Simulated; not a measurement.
The system is Ac.

```
CELL_PARAMETERS angstrom
0.00000 2.65550 2.65550
2.65550 0.00000 2.65550
2.65550 2.65550 0.00000
ATOMIC_POSITIONS crystal
Ac 0.00000 0.00000 0.00000
```

Base run:

```yaml
Program: an electronic-structure code
Functional: RPBE
Potentials_or_basis: all-electron LAPW, scalar-relativistic
Cutoff: 116 eV (chosen from the basis error)
Basis_error_allowed: 0.001 eV/atom
k_mesh: 9 × 9 × 9
Occupations: gaussian, width 0.02 eV
Spin: no spin polarisation
```

Its results: band gap on the k mesh none (metal or under the smearing width); pressure 7.4 GPa.

The run is repeated on the same cell with these changes: functional from RPBE to PBE; occupations from gaussian, width 0.02 eV to gaussian, width 0.05 eV. What comes out?

Band gap on the k mesh none (metal or under the smearing width); pressure 6.2 GPa.

Caveats: spin-orbit coupling is left out, which moves the levels of the heavy elements.

Wall times: RPBE single point, 1.8 s; PBE single point, 1.9 s. They ran on 2 threads of Arm Neoverse V1. The times give a sense of scale, and aren't a controlled comparison. The hosts were shared, and the program was a development build.
